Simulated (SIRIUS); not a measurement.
**AlAs: single point with PBEsol**

AlAs:

```
CELL_PARAMETERS angstrom
0.00000 2.64846 2.64846
2.64846 0.00000 2.64846
2.64846 2.64846 0.00000
ATOMIC_POSITIONS crystal
As 0.00000 0.00000 0.00000
Al 0.50000 0.50000 0.50000
```

Measurements of this composition are mostly on another form, of space group No. 216.

```yaml
Program: SIRIUS 7.10.0
Task: single point
Functional: PBEsol
Potentials_or_basis: PseudoDojo 0.4.1 PBEsol standard (scalar relativistic)
Cutoff: 1152 eV
Density_cutoff: 4606 eV
k_mesh: 9 × 9 × 9
Occupations: fermi-dirac, width 0.05 eV
Spin: no spin polarisation
Libxc_names: "[\"XC_GGA_X_PBE_SOL\", \"XC_GGA_C_PBE_SOL\"]"
Energy_tol: 1e-08 Ha
Density_tol: 1e-06
Mixer: anderson
Mixing_beta: 0.7
Max_scf: 100
Radial_cutoff_for_the_potentials'_integrals: 6.5 bohr
```

| Property | Result |
| --- | --- |
| Pressure | -2.5 GPa |
| Band gap on the k mesh | none (metal or under the smearing width) |

Wall time 50 s on 1 thread of Arm Neoverse V1 (shared host), peak memory 0.39 GiB.
